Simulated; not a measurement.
All numbers below come from DFT PBE, scalar-relativistic, plane waves, PAW. Settings: cutoff 420 eV, Γ-centred meshes spaced at most about 0.3 Å⁻¹, and about 0.25 Å⁻¹ or finer for metals (2π included), Gaussian smearing. No spin polarisation in the final relaxations.

These are static total energies at zero pressure. Lower structures may exist.

Question: Which of these relaxed structures of GeP₃ is the lowest in energy?
A.

```cif
data_structure
_symmetry_space_group_name_H-M 'R-3m:H'
_symmetry_Int_Tables_number 166
_cell_length_a 7.0942
_cell_length_b 7.0942
_cell_length_c 10.1373
_cell_angle_alpha 90.000
_cell_angle_beta 90.000
_cell_angle_gamma 120.000
_cell_volume 441.83
loop_
_atom_site_label
_atom_site_type_symbol
_atom_site_symmetry_multiplicity
_atom_site_Wyckoff_symbol
_atom_site_fract_x
_atom_site_fract_y
_atom_site_fract_z
_atom_site_occupancy
Ge1 Ge 6 c 0.33333 0.66667 0.92832 1
P1 P 18 h 0.50755 0.49245 0.28006 1
```

B.

```cif
data_structure
_symmetry_space_group_name_H-M 'P-3m1'
_symmetry_Int_Tables_number 164
_cell_length_a 3.4736
_cell_length_b 3.4736
_cell_length_c 6.3422
_cell_angle_alpha 90.000
_cell_angle_beta 90.000
_cell_angle_gamma 120.000
_cell_volume 66.27
loop_
_atom_site_label
_atom_site_type_symbol
_atom_site_symmetry_multiplicity
_atom_site_Wyckoff_symbol
_atom_site_fract_x
_atom_site_fract_y
_atom_site_fract_z
_atom_site_occupancy
Ge1 Ge 1 b 0.00000 0.00000 0.50000 1
P1 P 1 a 0.00000 0.00000 0.00000 1
P2 P 2 d 0.33333 0.66667 0.22545 1
```

C.

```cif
data_structure
_symmetry_space_group_name_H-M 'Cmmm'
_symmetry_Int_Tables_number 65
_cell_length_a 4.7575
_cell_length_b 8.8857
_cell_length_c 3.2323
_cell_angle_alpha 90.000
_cell_angle_beta 90.000
_cell_angle_gamma 90.000
_cell_volume 136.64
loop_
_atom_site_label
_atom_site_type_symbol
_atom_site_symmetry_multiplicity
_atom_site_Wyckoff_symbol
_atom_site_fract_x
_atom_site_fract_y
_atom_site_fract_z
_atom_site_occupancy
Ge1 Ge 2 d 0.00000 0.00000 0.50000 1
P1 P 4 j 0.00000 0.28973 0.50000 1
P2 P 2 b 0.50000 0.00000 0.00000 1
```

D.

```cif
data_structure
_symmetry_space_group_name_H-M 'P3m1'
_symmetry_Int_Tables_number 156
_cell_length_a 3.4716
_cell_length_b 3.4716
_cell_length_c 7.4064
_cell_angle_alpha 90.000
_cell_angle_beta 90.000
_cell_angle_gamma 120.000
_cell_volume 77.30
loop_
_atom_site_label
_atom_site_type_symbol
_atom_site_symmetry_multiplicity
_atom_site_Wyckoff_symbol
_atom_site_fract_x
_atom_site_fract_y
_atom_site_fract_z
_atom_site_occupancy
Ge1 Ge 1 b 0.33333 0.66667 0.10449 1
P1 P 1 a 0.00000 0.00000 0.26870 1
P2 P 1 c 0.66667 0.33333 0.75731 1
P3 P 1 b 0.33333 0.66667 0.59364 1
```

Answer: A. It has space group R-3m (No. 166); the next, D, with space group P3m1 (No. 156), lies 185 meV/atom higher. Counting P atoms around Ge (those within 1.25 times the shortest such distance or 1.15 times the sum of covalent radii; a plus sign parts nearer from farther groups), the lowest has Ge 3+3 and the next has Ge 3. The lowest holds P–P units of three or more atoms (shortest 2.23 Å); the next holds P–P nets (shortest 2.34 Å).

No dispersion correction is applied, so the spacing and binding between layers, chains or molecules are poorly described (P3m1), and this can change margins and order among such cells. In P3m1, P-3m1, Cmmm an odd number of electrons in the primitive cell allows no gap without spin; a larger cell or a magnetic state could open one. A magnetic state wasn't ruled out in cells without spin, among them P3m1, P-3m1, Cmmm. The R-3m cell at 18.4 Å³/atom was relaxed from a cell as deposited in COD. With atoms moved at random, R-3m came back. Other cells relaxed within their symmetry can be saddle points. Some types were kept out of the candidates beforehand, so the set may lack a known form.

Timing: 4 of the runs behind this (PBE cell relaxation; inputs of 4 to 8 atoms) took 62 s to 3.8 min of wall time each, on one thread of Intel Xeon Platinum 8488C (Sapphire Rapids). Launch command: `dft run input.yaml --threads 1 --pin off --max-ram 2560MiB --backend cpu --events-out ev --progress --plain --runs-dir out`. The hosts were shared, so the times are rough. The program was a development build.
